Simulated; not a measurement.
One structure, 3 elements: K2S, K2Se, K2Te

Plane-wave DFT with scalar-relativistic PAW potentials, cutoff 420 eV, Γ-centred meshes chosen by cell and gap, Gaussian smearing with energies taken to zero width. Every cell was relaxed (cell and atoms) in a run of its own, within the symmetry of its start. Functional: PBE.

All members share space group Fm-3m and the same sites; only the element on one set of sites changes (S, Se, Te). Members needn't be the stable form of their composition. Energies over the elements, where given, are against the elements' standard states in the same functional (H₂, N₂, O₂ and halogens uncorrected, Hg as a solid). The first member:

Space group Fm-3m (No. 225). a = 7.462 Å, b = 7.462 Å, c = 7.462 Å, α = 90.00°, β = 90.00°, γ = 90.00°
```csv
atom,site,symmetry,x,y,z
K,8c,-43m,0.2500,0.2500,0.7500
S,4a,m-3m,0.0000,0.0000,0.0000
```

Q: How do size, gap and binding change down the group?

A:
| compound | V (Å³/atom) | a (Å) | gap on mesh (eV) | energy over elements (eV/atom) |
| --- | --- | --- | --- | --- |
| K2S | 34.63 | 7.462 | 2.32 | -1.077 |
| K2Se | 38.71 | 7.745 | 2.09 | -1.109 |
| K2Te | 46.47 | 8.231 | 2.14 | -1.036 |

Over the series the volume grows at each step down the group; the gap has no steady trend; binding against the elements is strongest for Se.

Spin-orbit coupling is left out, which matters for the bands of heavy elements.

Cost: 7 timed runs behind this took 0.99 to 25 s of wall time each (median 9.8 s), on 1 to 10 threads of various AMD EPYC, Arm Neoverse and Intel Xeon processors (where recorded). Launch command of the longest: `dft run input.yaml --threads 10 --pin off --max-ram 40960MiB --backend cpu --events-out ev --progress --plain --runs-dir out`. Some hosts were shared with other jobs. The program was a development build.
